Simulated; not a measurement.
# NbC (Niobocarbide) (Fm-3m): notebook

One crystal, NbC (Niobocarbide), is run at these levels: BLYP+D3(BJ); tasks: electron localisation function.

Program: an electronic-structure code. These are calculated values, not measurements. Logs are shortened: lines on timing, memory, paths and dates and some standing lists are left out, and cuts for length are marked.

### Step 1. Starting point

It takes space group Fm-3m (No. 225, cubic). Conventional cell: a = 4.469 Å, b = 4.469 Å, c = 4.469 Å, α = 90.00°, β = 90.00°, γ = 90.00°. Nb (site symmetry m-3m) is surrounded by 6 C at 2.23 Å. C (site symmetry m-3m) is surrounded by 6 Nb at 2.23 Å.

### Step 2. Electron localisation function, BLYP+D3(BJ)

The input, run.py:

```python
import json

import ase.io
import numpy as np
import spglib

import dft as az

atoms = ase.io.read("NbC.cif")
cell, frac, numbers = spglib.find_primitive((atoms.cell[:], atoms.get_scaled_positions(), atoms.numbers), symprec=1e-5)
atoms = ase.Atoms(numbers, cell=cell, scaled_positions=frac, pbc=True)

calculation = (
    az.Crystal.from_ase(atoms)
    .calculation()
    .kpoints(10, 10, 10)
    .functional("blyp", dispersion="d3bj")
    .pseudopotentials(kind="paw", accuracy="standard")
    .occupations(method="fermi_dirac", width=0.01)
    .density()
    .potential()
    .output_files(volumetric_format="npy")
    .electron_localization_function()
    .forces()
    .stress()
    .band_table(publish=True)
)
outcome = calculation.run(threads=2, events_out="events.jsonl")

report = outcome.report
for line in open("events.jsonl"):
    event = json.loads(line)
    if event["event"] == "scf_iter":
        d = event["data"]
        print(f"SCF {d['iter']:3d}  HF = {d['harris_foulkes_ev']:.6f} eV  dr2 = {d['dr2_ev']:.2e} eV")
    elif event["event"] in ("relax_step", "md_step"):
        d = event["data"]
        print(f"{event['event']} {d['step']:3d}  E = {d['lagrangian_ev']:.6f} eV")
np.set_printoptions(precision=5, suppress=True, linewidth=110)
print("converged:", report["converged"], "after", report["n_iterations"], "iterations")
print(f"free energy {report['free_energy_ev']:.6f} eV, Fermi level {report['fermi_energy_ev']:.4f} eV")
for key in ("band_edges_ev", "magnetization_mub", "site_moments_mub", "site_moments_nc_mub", "forces_ev_ang",
                "stress_gpa", "kpoints_frac", "eigenvalues_ev"):
    if report.get(key) is not None:
        print(key, np.array(report[key]), sep="\n")
```

The input, NbC.cif:

```cif
data_NbC
_cell_length_a 4.46910000
_cell_length_b 4.46910000
_cell_length_c 4.46910000
_cell_angle_alpha 90.00000000
_cell_angle_beta 90.00000000
_cell_angle_gamma 90.00000000
_space_group_name_H-M_alt 'Fm-3m'
_space_group_name_Hall '-F 4 2 3'
_space_group_IT_number 225
loop_
_space_group_symop_operation_xyz
'x,y,z'
'-x,-y,-z'
'-y,x,z'
'y,-x,-z'
'-x,-y,z'
'x,y,-z'
'y,-x,z'
'-y,x,-z'
'x,-y,-z'
'-x,y,z'
'-y,-x,-z'
'y,x,z'
'-x,y,-z'
'x,-y,z'
'y,x,-z'
'-y,-x,z'
'z,x,y'
'-z,-x,-y'
'z,-y,x'
'-z,y,-x'
'z,-x,-y'
'-z,x,y'
'z,y,-x'
'-z,-y,x'
'-z,x,-y'
'z,-x,y'
'-z,-y,-x'
'z,y,x'
'-z,-x,y'
'z,x,-y'
'-z,y,x'
'z,-y,-x'
'y,z,x'
'-y,-z,-x'
'x,z,-y'
'-x,-z,y'
'-y,z,-x'
'y,-z,x'
'-x,z,y'
'x,-z,-y'
'-y,-z,x'
'y,z,-x'
'-x,-z,-y'
'x,z,y'
'y,-z,-x'
'-y,z,x'
'x,-z,y'
'-x,z,-y'
'x,y+1/2,z+1/2'
'-x,-y+1/2,-z+1/2'
'-y,x+1/2,z+1/2'
'y,-x+1/2,-z+1/2'
[... 63 lines left out ...]
'-z+1/2,y,-x+1/2'
'z+1/2,-x,-y+1/2'
'-z+1/2,x,y+1/2'
'z+1/2,y,-x+1/2'
'-z+1/2,-y,x+1/2'
'-z+1/2,x,-y+1/2'
'z+1/2,-x,y+1/2'
'-z+1/2,-y,-x+1/2'
'z+1/2,y,x+1/2'
'-z+1/2,-x,y+1/2'
'z+1/2,x,-y+1/2'
'-z+1/2,y,x+1/2'
'z+1/2,-y,-x+1/2'
'y+1/2,z,x+1/2'
'-y+1/2,-z,-x+1/2'
'x+1/2,z,-y+1/2'
'-x+1/2,-z,y+1/2'
'-y+1/2,z,-x+1/2'
'y+1/2,-z,x+1/2'
'-x+1/2,z,y+1/2'
'x+1/2,-z,-y+1/2'
'-y+1/2,-z,x+1/2'
'y+1/2,z,-x+1/2'
'-x+1/2,-z,-y+1/2'
'x+1/2,z,y+1/2'
'y+1/2,-z,-x+1/2'
'-y+1/2,z,x+1/2'
'x+1/2,-z,y+1/2'
'-x+1/2,z,-y+1/2'
'x+1/2,y+1/2,z'
'-x+1/2,-y+1/2,-z'
'-y+1/2,x+1/2,z'
'y+1/2,-x+1/2,-z'
'-x+1/2,-y+1/2,z'
'x+1/2,y+1/2,-z'
'y+1/2,-x+1/2,z'
'-y+1/2,x+1/2,-z'
'x+1/2,-y+1/2,-z'
'-x+1/2,y+1/2,z'
'-y+1/2,-x+1/2,-z'
'y+1/2,x+1/2,z'
'-x+1/2,y+1/2,-z'
'x+1/2,-y+1/2,z'
'y+1/2,x+1/2,-z'
'-y+1/2,-x+1/2,z'
'z+1/2,x+1/2,y'
'-z+1/2,-x+1/2,-y'
'z+1/2,-y+1/2,x'
'-z+1/2,y+1/2,-x'
'z+1/2,-x+1/2,-y'
'-z+1/2,x+1/2,y'
'z+1/2,y+1/2,-x'
'-z+1/2,-y+1/2,x'
'-z+1/2,x+1/2,-y'
'z+1/2,-x+1/2,y'
'-z+1/2,-y+1/2,-x'
'z+1/2,y+1/2,x'
'-z+1/2,-x+1/2,y'
'z+1/2,x+1/2,-y'
'-z+1/2,y+1/2,x'
'z+1/2,-y+1/2,-x'
'y+1/2,z+1/2,x'
'-y+1/2,-z+1/2,-x'
'x+1/2,z+1/2,-y'
'-x+1/2,-z+1/2,y'
'-y+1/2,z+1/2,-x'
'y+1/2,-z+1/2,x'
'-x+1/2,z+1/2,y'
'x+1/2,-z+1/2,-y'
'-y+1/2,-z+1/2,x'
'y+1/2,z+1/2,-x'
'-x+1/2,-z+1/2,-y'
'x+1/2,z+1/2,y'
'y+1/2,-z+1/2,-x'
'-y+1/2,z+1/2,x'
'x+1/2,-z+1/2,y'
'-x+1/2,z+1/2,-y'
loop_
_atom_site_label
_atom_site_type_symbol
_atom_site_symmetry_multiplicity
_atom_site_Wyckoff_symbol
_atom_site_fract_x
_atom_site_fract_y
_atom_site_fract_z
_atom_site_occupancy
Nb1 Nb 4 a 0.0000000000 0.0000000000 0.0000000000 1
C1 C 4 b 0.5000000000 0.0000000000 0.0000000000 1
```

Potentials or basis: SSSP efficiency PAW.

Launch:

```console
$ python run.py
```

What it wrote:

```text
DeckWarning: basis.ecutwfc = 612.256191 eV, auto-derived from the records' recommended cutoffs: set by C (normal level)
PlacementWarning: RAYON_NUM_THREADS=2 ignored (pool sized by the plan → 2); use plan(threads=…)
SCF   1  HF = -4818.222040 eV  dr2 = 1.10e+01 eV
SCF   2  HF = -4816.754227 eV  dr2 = 5.04e+00 eV
SCF   3  HF = -4815.565982 eV  dr2 = 4.85e-02 eV
SCF   4  HF = -4815.556464 eV  dr2 = 1.18e-03 eV
SCF   5  HF = -4815.557487 eV  dr2 = 7.10e-05 eV
SCF   6  HF = -4815.557498 eV  dr2 = 2.28e-07 eV
SCF   7  HF = -4815.557499 eV  dr2 = 1.09e-08 eV
converged: True after 7 iterations
free energy -4815.557499 eV, Fermi level 19.3017 eV
magnetization_mub
0.0
forces_ev_ang
[[-0. -0. -0.]
 [ 0.  0.  0.]]
stress_gpa
[[-2.37248  0.       0.     ]
 [ 0.      -2.37248 -0.     ]
 [ 0.       0.      -2.37248]]
kpoints_frac
[[ 0.   0.   0. ]
 [ 0.   0.   0.1]
 [ 0.   0.   0.2]
 [ 0.   0.   0.3]
 [ 0.   0.   0.4]
 [ 0.   0.  -0.5]
 [ 0.   0.1  0.1]
[... 37 lines left out ...]
 [ 0.2  0.4 -0.4]
 [ 0.2  0.4 -0.3]
 [ 0.2 -0.5 -0.3]]
eigenvalues_ev
[[-36.44793 -12.15103 -12.15103 -12.15103   6.11409  18.15476  18.15476  18.15476  19.19489  19.19489
   19.19489  19.78945  19.78945]
 [-36.438   -12.2347  -12.15905 -12.15905   6.36049  17.1917   17.52226  17.52226  18.63315  18.63315
   19.71479  21.47335  21.47335]
 [-36.41192 -12.4472  -12.17947 -12.17947   7.04441  15.64108  16.18853  16.18853  19.22122  19.22122
   20.31096  23.60972  23.60972]
 [-36.37947 -12.70019 -12.20431 -12.20431   8.0207   14.08235  15.1676   15.1676   20.1478   20.1478
   21.04747  25.7202   25.7202 ]
 [-36.35305 -12.89833 -12.22429 -12.22429   9.0735   12.72759  14.5405   14.5405   21.07832  21.07832
   22.10321  26.82019  27.45428]
 [-36.34292 -12.97266 -12.23203 -12.23203   9.67884  12.03242  14.32938  14.32938  21.50035  21.50035
   22.92718  25.65118  28.20786]
 [-36.4347  -12.22866 -12.17831 -12.17831   6.43197  16.68409  17.65435  17.65435  17.79406  19.92077
   20.13299  20.13299  22.30256]
 [-36.41401 -12.38611 -12.20816 -12.19214   6.93526  15.40955  16.5694   16.94099  18.23286  19.79354
   20.7377   21.95459  23.89026]
 [-36.38367 -12.61818 -12.23657 -12.21684   7.74735  14.23339  15.45576  15.88862  18.96858  20.49844
   21.35629  23.96679  25.7466 ]
 [-36.35522 -12.8266  -12.25306 -12.25064   8.66853  13.14967  14.74222  15.04798  19.92867  21.30539
   22.16399  25.88041  26.90826]
 [-36.33963 -12.93684 -12.28031 -12.25138   9.36184  12.37919  14.50955  14.55993  20.93293  21.57879
   22.74988  26.30217  27.46121]
 [-36.343   -12.91258 -12.29409 -12.23232   9.23744  12.51572  14.46502  14.69408  21.0367   21.2912
   22.52496  26.4022   27.2966 ]
 [-36.36401 -12.76289 -12.28547 -12.20298   8.42002  13.49089  14.77319  15.21791  20.06023  20.77116
   21.88218  25.04785  27.32876]
 [-36.39448 -12.54188 -12.25497 -12.17433   7.48873  14.82296  15.47261  15.97305  19.1264   20.2207
   21.02051  23.13938  25.54132]
 [-36.42269 -12.33803 -12.20689 -12.1574    6.74228  16.25816  16.50805  16.79024  18.52244  19.57753
   20.38859  21.58909  23.4574 ]
 [-36.39996 -12.42096 -12.24926 -12.24926   7.16178  14.6605   16.98722  17.33392  17.33392  20.28196
   21.56215  21.56215  24.3164 ]
 [-36.37503 -12.5783  -12.2868  -12.28489   7.62801  14.07318  16.04624  16.82403  17.87931  20.79488
   22.08276  22.6917   25.41803]
 [-36.34867 -12.74757 -12.33521 -12.30688   8.18762  13.66797  15.23106  15.94909  18.68673  21.58874
   22.5114   24.16935  26.46235]
 [-36.331   -12.85137 -12.39569 -12.302     8.68784  13.25226  14.89185  15.22626  19.73396  21.79539
   22.693    25.86072  26.55679]
 [-36.32888 -12.85676 -12.43929 -12.27409   8.94262  12.94708  14.80158  14.9472   20.90324  21.226
   22.42379  25.8333   27.45718]
 [-36.34314 -12.7741  -12.43649 -12.2332    8.73697  13.13485  14.71191  15.17524  20.32594  21.535
   22.27823  24.39778  28.09323]
 [-36.36823 -12.65373 -12.36685 -12.19505   8.14182  13.85992  14.95031  15.52957  19.53829  21.44572
   21.6907   23.25878  27.26129]
 [-36.35679 -12.64142 -12.33574 -12.33574   7.63107  14.11008  16.17056  17.47256  17.47256  20.76896
   22.5756   22.5756   25.58496]
 [-36.33587 -12.74414 -12.39016 -12.36512   7.75359  14.34411  15.61845  17.08972  17.93879  21.54936
   22.72742  22.96847  26.16145]
 [-36.32028 -12.7948  -12.48194 -12.3638    8.00957  14.37694  15.23458  16.2476   18.68749  22.08168
   22.71725  24.05046  26.18703]
 [-36.31605 -12.76286 -12.5879  -12.33251   8.36995  13.89124  15.1961   15.48886  19.74095  21.61984
   22.67563  25.34739  25.88003]
 [-36.3248  -12.73647 -12.58975 -12.28258   8.69737  13.33551  14.96059  15.15268  20.90696  21.02365
   22.60348  24.38293  27.48151]
 [-36.3217  -12.80774 -12.40537 -12.40537   7.50454  15.005    15.60557  17.89056  17.89056  21.20348
   22.72031  22.72031  26.10339]
 [-36.31158 -12.83622 -12.45893 -12.41323   7.52986  15.27675  15.47131  17.43671  18.18662  22.09738
   22.61389  22.65177  25.89692]
 [-36.30943 -12.78891 -12.56038 -12.38556   7.84118  14.78095  15.45437  16.42958  18.71003  22.0979
   22.73128  24.00074  25.45633]
 [-36.30825 -12.86889 -12.43206 -12.43206   7.35792  15.40663  15.72371  18.14514  18.14514  21.38106
   22.56496  22.56496  25.80518]
 [-36.39119 -12.51576 -12.28181 -12.20449   7.45861  14.49187  16.13257  16.15602  18.4848   20.58712
   21.49004  22.41521  25.32073]
 [-36.36283 -12.69031 -12.34312 -12.23031   8.15529  13.70688  15.21833  15.59752  19.16872  21.27663
   22.08713  23.74604  26.76827]
 [-36.33976 -12.83549 -12.37347 -12.26258   8.78734  13.06265  14.76805  15.1039   20.06506  21.59199
   22.5036   25.37067  27.21275]
 [-36.33092 -12.89093 -12.38099 -12.27813   9.05773  12.78375  14.76753  14.79961  20.88453  21.28062
   22.59559  26.40341  27.14701]
 [-36.3521  -12.68295 -12.37337 -12.30206   7.91191  13.93358  15.68265  16.27779  18.38006  21.48654
   22.51134  23.03525  26.20585]
 [-36.33112 -12.77012 -12.44607 -12.33148   8.22614  13.91092  15.20328  15.70692  19.14202  21.95388
   22.65625  23.91944  26.67479]
 [-36.32018 -12.80133 -12.50832 -12.33774   8.50109  13.67889  15.06813  15.31044  20.058    21.50151
   22.61658  25.47413  26.13073]
 [-36.32352 -12.7771  -12.53377 -12.30851   8.63795  13.44643  15.01906  15.14078  20.65665  21.16969
   22.55802  24.79421  26.99212]
 [-36.33984 -12.73819 -12.47088 -12.26408   8.51753  13.44402  15.01321  15.25332  19.843    21.87768
   22.43451  23.74557  27.4301 ]
 [-36.32035 -12.79204 -12.44681 -12.39742   7.75907  14.81028  15.37064  16.59649  18.59619  22.10637
   22.70749  22.91434  26.21709]
 [-36.31149 -12.77542 -12.54049 -12.40333   7.95643  14.77361  15.29065  15.91188  19.28225  22.01212
   22.64797  23.92408  25.65849]
 [-36.31271 -12.68493 -12.66394 -12.36528   8.29526  14.1372   15.23141  15.44053  20.09802  21.3859
   22.71651  24.90088  25.57549]
 [-36.3082  -12.82825 -12.4748  -12.43752   7.60148  15.25226  15.5752   16.68857  18.78886  22.4016
   22.56764  22.6886   25.64863]
 [-36.31688 -12.74413 -12.5541  -12.37793   8.26011  14.22793  15.15986  15.39639  20.04005  21.61538
   22.68796  24.02012  26.22884]
 [-36.31143 -12.70693 -12.61448 -12.40445   8.27435  14.3191   15.16071  15.34343  20.84562  20.86106
   22.62445  25.03037  25.07384]
 [-36.30811 -12.72088 -12.58574 -12.44639   8.06604  15.07865  15.13928  15.289    20.20211  21.61958
   22.57197  24.15406  25.10686]]
```

Wall time 1.9 s (2 threads of Arm Neoverse V2, shared host); peak memory 0.48 GiB.

What came out:

| Property | Result |
| --- | --- |
| Free energy | -4815.5575 eV |
| Pressure | -2.4 GPa |
| Band gap on the k mesh | none (metal or under the smearing width) |

Levels at points of the mesh, in eV from the Fermi level:
| k point | band 7 | band 8 | band 9 | band 10 | band 11 | band 12 |
| --- | --- | --- | --- | --- | --- | --- |
| (0.00, 0.00, 0.00) | -1.15 | -1.15 | -0.11 | -0.11 | -0.11 | 0.49 |
| (0.00, 0.00, -0.50) | -4.97 | -4.97 | 2.20 | 2.20 | 3.63 | 6.35 |
| (0.00, -0.50, -0.50) | -3.58 | -1.16 | -1.16 | 2.08 | 3.26 | 3.26 |

Caveat: the potentials were made for another functional, which shifts forces and pressure; the pressure holds a Pulay correction of +0.6 GPa for the finite cutoff; pairwise dispersion overbinds metals, which lowers pressure and volume.

[end of part 1 of 2]
